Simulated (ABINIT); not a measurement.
Runs of ABINIT 10.8.3 (patched build) on BaF2 (Frankdicksonite). Symmetry: Fm-3m, No. 225, cubic system. Conventional cell: a = 6.200 Å, b = 6.200 Å, c = 6.200 Å, α = 90.00°, β = 90.00°, γ = 90.00°. Ba (site symmetry m-3m) has 8 F at 2.68 Å as nearest neighbours. Around F (site symmetry -43m) lie 4 Ba at 2.68 Å. 

```csv
task,level,potentials or basis,k mesh,cutoff (eV),fine-grid cutoff,mesh quality,gap on the mesh (eV),pressure (GPa)
band structure,PBE,PseudoDojo NC SR PBE v0.4.1 standard,8 × 8 × 8,1143,-,not flagged,6.81,1.7
single point,PBE,JTH PAW PBE v2.0,6 × 6 × 6,626,1224.51 eV,not flagged,(a),2.1
band structure,BLYP,JTH PAW PBE v2.0,8 × 8 × 8,626,1224.51 eV,not flagged,6.84,4.0
single point,PBE,JTH PAW PBE v2.0,3 × 3 × 3,626,1224.51 eV,coarse,6.84,2.1
band structure,PBE,SG15 NC PBE v1.2,8 × 8 × 8,1143,-,not flagged,(b),1.1
single point,PBE,JTH PAW PBE v2.0,10 × 10 × 10,626,1224.51 eV,not flagged,6.77,2.1
band structure,PBE,PseudoDojo NC SR PBE v0.5 standard,8 × 8 × 8,1143,-,not flagged,6.85,1.1
band structure,HCTH407,JTH PAW PBE v2.0,8 × 8 × 8,626,1224.51 eV,not flagged,7.32,(d)
band structure,LDA-PZ,JTH PAW LDA v2.0,8 × 8 × 8,626,1224.51 eV,not flagged,(c),-3.7
```

Alike in all rows: no spin polarisation; cell as given; smearing fermi-dirac 0.05 eV.

**Question.** Estimate the missing entries.

**Answer.** (a) 6.78; (b) 6.86; (c) 6.38; (d) 5.3.

Caveats: some runs use coarse meshes; spin-orbit coupling is left out, which moves the levels of the heavy elements; this set's barium file shifts pressures by 1.5 GPa and gaps by 0.1 eV against other sets (some runs); the PAW data sets were made with another functional, which shifts forces and pressure a little (some runs); this release of the barium file is off (some runs).

A k mesh can miss the band edges, and the runs leave out spin-orbit coupling on Ba.

Wall-clock times with 3 atoms in the input: PBE single point (3 runs), 7.4 to 50 s each; LDA-PZ band structure, 71 s; BLYP band structure, 74 s; HCTH407 band structure, 87 s; PBE band structure (3 runs), 5.1 to 13 min each. They ran on one thread of Arm Neoverse V2. Launch command: `abinit run.abi > log 2>&1`. Each time covers all that its run computed. The hosts were shared with other jobs, which can slow a run.
